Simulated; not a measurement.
# PbF2 (Fluorocronite): the effect of functional

Crystal: PbF2 (Fluorocronite).

```
Pb F
1.0
     0.00000    2.96366    2.96366
     2.96366    0.00000    2.96366
     2.96366    2.96366    0.00000
Pb F
1 2
Direct
  0.00000 0.00000 0.00000
  0.75000 0.75000 0.75000
  0.25000 0.25000 0.25000
```

Alike in all runs:

```yaml
Program: an electronic-structure code
Task: band structure
Potentials_or_basis: all-electron LAPW, scalar-relativistic
Basis_error_allowed: 0.002 eV/atom
k_mesh: 8 × 8 × 8
Occupations: fermi-dirac, width 0.05 eV
Spin: no spin polarisation
```

Task: One run gave: gap on the mesh 4.25 eV; pressure -4.5 GPa. Which functional did it use?
A. PBEsol
B. r2SCAN
C. LDA

Result: C.

```csv
functional,cutoff,gap on the mesh (eV),pressure (GPa)
LDA,240 eV (chosen from the basis error),4.25,-4.5
PBEsol,240 eV (chosen from the basis error),4.30,-1.1
r2SCAN,241 eV (chosen from the basis error),4.93,-0.3
```

Caveats: spin-orbit coupling is left out, which as a rule narrows the gap of such compounds by several tenths of an eV.

Wall time of the runs with 3 atoms in the input: PBEsol band structure, 8.1 s; r2SCAN band structure, 8.6 s; LDA band structure, 8.9 s. They ran on 2 threads of Intel Xeon Platinum 8488C (Sapphire Rapids). Each time covers all that its run computed. The hosts were shared, so the times are rough. The program was a development build.
